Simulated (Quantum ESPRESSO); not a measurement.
Crystal: CuO.

```
CELL_PARAMETERS angstrom
1.99097 -2.15355 0.00000
1.99097 2.15355 0.00000
0.00000 0.00000 5.15593
ATOMIC_POSITIONS crystal
Cu 0.50000 0.00000 0.00000
Cu 0.00000 0.50000 0.50000
O 0.50000 0.50000 0.25000
O 0.50000 0.50000 0.75000
```

Measurements of this composition are mostly on another form, of space group No. 15.

* Program: Quantum ESPRESSO 7.5
* Task: single point
* Functional: PBE
* Potentials or basis: SSSP 1.3 efficiency PBE
* Cutoff: 748 eV
* Density cutoff: 5987 eV
* k mesh: 9 × 9 × 5
* Occupations: fermi-dirac, width 0.05 eV
* Spin: no spin polarisation

On this cell: pressure 1.2 GPa; largest force under 0.003 eV/Å; band gap on the k mesh none (metal or under the smearing width).

The same run follows on a disturbed copy (atoms moved at random, drawn with an rms of 0.05 Å):

```
CELL_PARAMETERS angstrom
1.99097 -2.15355 0.00000
1.99097 2.15355 0.00000
0.00000 0.00000 5.15593
ATOMIC_POSITIONS crystal
Cu 0.50139 0.99208 0.99690
Cu 0.99817 0.48870 0.49358
O 0.49427 0.50718 0.25213
O 0.50850 0.50044 0.74135
```

What does the disturbed cell give?

The energy (extrapolated to zero smearing) moves by +7.6 meV/atom; pressure 1.5 GPa; largest force 0.646 eV/Å; band gap on the k mesh none (metal or under the smearing width).

Forces in eV/Å, atoms in the order of the input:
```
Cu   0.292  0.315 -0.094
Cu   0.195  0.073  0.261
O   -0.183 -0.316 -0.533
O   -0.304 -0.072  0.365
```

Stress tensor (GPa, compression positive):
```
 1.98 -0.95 -0.96
-0.95  0.95  0.41
-0.96  0.41  1.46
```

Caveats: the run has no spin polarisation; semilocal functionals often make such compounds metallic where correlation or magnetic order opens a gap, which also shifts bond lengths.

Cost: of two timed runs behind this (PBE single point; inputs of 4 atoms), the shorter took 99 s of wall time and the longer 4.4 min, on one thread of AMD EPYC 7R43 (Zen 3). Launch command: `OMP_NUM_THREADS=1 pw.x -in pw.in > pw.out`. The hosts were shared, so the times are rough.
